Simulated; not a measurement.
# Al2ZnO4 (Fd-3m): projected density of states, by script

A script is to give a projected density of states; the system is Al2ZnO4 (Fd-3m).

All numbers are computed with an electronic-structure code through its Python package. Level of theory: DFT LDA, plane waves, PAW.

**1. Starting point**

The structure is cubic, space group Fd-3m (No. 227). Conventional cell: a = 8.085 Å, b = 8.085 Å, c = 8.085 Å, α = 90.00°, β = 90.00°, γ = 90.00°. Al (site symmetry -3m) has 6 O at 1.91 Å in its first shell of neighbours. Zn (site symmetry -43m) has 4 O at 1.95 Å in its first shell of neighbours. Around O (site symmetry 3m) lie 3 Al at 1.91 Å and 1 Zn at 1.95 Å.

The script reads al2zno4.cif:

```cif
data_Al2ZnO4
_cell_length_a 5.717241
_cell_length_b 5.717241
_cell_length_c 5.717241
_cell_angle_alpha 60.00000
_cell_angle_beta 60.00000
_cell_angle_gamma 60.00000
_symmetry_space_group_name_H-M 'P 1'
_symmetry_Int_Tables_number 1
loop_
_symmetry_equiv_pos_as_xyz
'x, y, z'
loop_
_atom_site_label
_atom_site_type_symbol
_atom_site_fract_x
_atom_site_fract_y
_atom_site_fract_z
Al1 Al    0.125000    0.125000    0.125000
Al2 Al    0.625000    0.125000    0.125000
Al3 Al    0.125000    0.125000    0.625000
Al4 Al    0.125000    0.625000    0.125000
Zn5 Zn    0.750000    0.750000    0.750000
Zn6 Zn    0.500000    0.500000    0.500000
O7 O    0.889400    0.889400    0.889400
O8 O    0.918200    0.360600    0.360600
O9 O    0.889400    0.889400    0.331800
O10 O    0.360600    0.918200    0.360600
O11 O    0.331800    0.889400    0.889400
O12 O    0.360600    0.360600    0.360600
O13 O    0.889400    0.331800    0.889400
O14 O    0.360600    0.360600    0.918200
```

**2. The script**

File al2zno4_pdos.py:

```python
"""Projected density of states of Al2ZnO4."""

import sys
import warnings

import dft as az
from ase.io import read
import numpy as np

params = {
    "xc": "LDA",
    "kgrid": (6, 6, 6),
    "occupations": "Fermi-Dirac",
    "sigma": 0.2,
    "tolerance": 1e-05,
    "extra_bands": 34,
}

warnings.simplefilter("ignore", az.DeckWarning)

atoms = read("al2zno4.cif")
system = az.Crystal.from_ase(atoms)

calc = (
    system.calculation()
    .functional(params["xc"])
    .basis(18 * az.Ha)
    .kpoints(*params["kgrid"])
    .occupations(params["occupations"], width=params["sigma"])
    .scf(tolerance=params["tolerance"])
    .scf(extra_bands=params["extra_bands"])
    .density_of_states(projected=True, method="smearing", broadening_width=0.15, energy_step=0.1)
)
try:
    outcome = calc.run(threads=1)
except az.NonConvergedError as error:
    sys.exit(f"no convergence: {error}")
except az.RefusalError as error:
    sys.exit(f"input refused: {error}")
data = outcome.report

dos = outcome.density_of_states()
energy = np.asarray(dos.energies_ev) - dos.fermi_ev
curves = {}
for site in outcome.projected_density_of_states().sites:
    for shell in site.shells:
        weight = sum(np.sum(curve.g_bin_mean_per_ev, axis=0) for curve in shell.curves)
        name = f"{site.species} {shell.label}"
        curves[name] = curves.get(name, 0) + weight

print("E-EF   " + " ".join(f"{name:>8s}" for name in curves))
for e in np.arange(-6, 6 + 0.1, 0.5):
    print(f"{e:5.1f}  " + " ".join(f"{np.interp(e, energy, g):8.3f}" for g in curves.values()))
```

**3. Launch**

Started as:

```console
$ python al2zno4_pdos.py
```

Output:

```text
E-EF      Al 3S    Al 3P    Zn 4S    Zn 3D     O 2S     O 2P
 -6.0     0.232    0.377    0.183    3.368    0.185    3.777
 -5.5     0.210    0.531    0.052    3.022    0.143    4.912
 -5.0     0.166    0.677    0.032    2.694    0.282    7.567
 -4.5     0.079    0.359    0.142    1.267    0.147    6.359
 -4.0     0.047    0.570    0.085    1.173    0.098   11.876
 -3.5     0.024    0.176    0.035    1.017    0.055   10.789
 -3.0     0.036    0.057    0.018    2.143    0.055   11.364
 -2.5     0.001    0.018    0.001    0.446    0.003    3.065
 -2.0     0.000    0.000    0.000    0.000    0.000    0.000
 -1.5     0.000    0.000    0.000    0.000    0.000    0.000
 -1.0     0.000    0.000    0.000    0.000    0.000    0.000
 -0.5     0.000    0.000    0.000    0.000    0.000    0.000
  0.0     0.000    0.000    0.000    0.000    0.000    0.000
  0.5     0.000    0.000    0.000    0.000    0.000    0.000
  1.0     0.000    0.000    0.000    0.000    0.000    0.000
  1.5     0.004    0.000    0.009    0.000    0.008    0.001
  2.0     0.035    0.013    0.094    0.000    0.078    0.026
  2.5     0.015    0.016    0.051    0.000    0.041    0.023
  3.0     0.078    0.135    0.329    0.000    0.255    0.178
  3.5     0.052    0.247    0.429    0.001    0.295    0.282
  4.0     0.028    0.258    0.468    0.002    0.243    0.303
  4.5     0.059    0.755    1.801    0.012    0.593    0.737
  5.0     0.003    0.006    0.026    0.000    0.006    0.008
  5.5     0.438    0.571    0.082    0.007    0.307    0.194
  6.0     0.512    0.879    0.100    0.009    0.368    0.303
```

Wall time 11 s (1 thread of Intel Xeon Platinum 8375C at 2.90GHz (Ice Lake), shared host); peak memory 0.61 GiB.

**4. Size and end state of the run**

From the engine's report, whether the script printed it or not:

```
                                                                  item         value
                                                     SCF cycles in all             6
                                                       k-points solved            16
                                                           plane waves          3287
                                                                 bands            76
                                                     valence electrons            84
                                                      free energy (eV)  -13004.68092
                                                      Fermi level (eV)         9.561
lowest empty less highest filled level on the mesh, by band count (eV)         4.022
```

**5. Density of states**

From dos.tsv among the run's results, states per cell in windows of 2 eV from the Fermi level (on a coarse mesh the curve is spiky, and it ends where the bands solved end):

```
from  to  states
 -10  -8    7.98
  -8  -6   23.72
  -6  -4   18.82
  -4  -2   17.48
  -2   0    0.00
   0   2    0.04
   2   4    1.46
   4   6    5.31
   6   8    8.02
```

**6. What came out**

| quantity | value |
| --- | --- |
| free energy | -13004.6809 eV (-928.9058 eV/atom) |

**Reading.** The run converged in 6 cycles. In a crystal with a gap the Fermi level's place inside it depends on smearing and mesh. The crystal has a gap of about 4.02 eV on the mesh; density of states inside it is the tail of the broadening. Curves are summed over the cell's atoms. Only shells that the potentials hold have channels, so projections don't add up to the total, least of all where a shell is missing (p of most metals); heights and places of peaks move with the mesh. The density of states is complete only as far up as bands were computed.
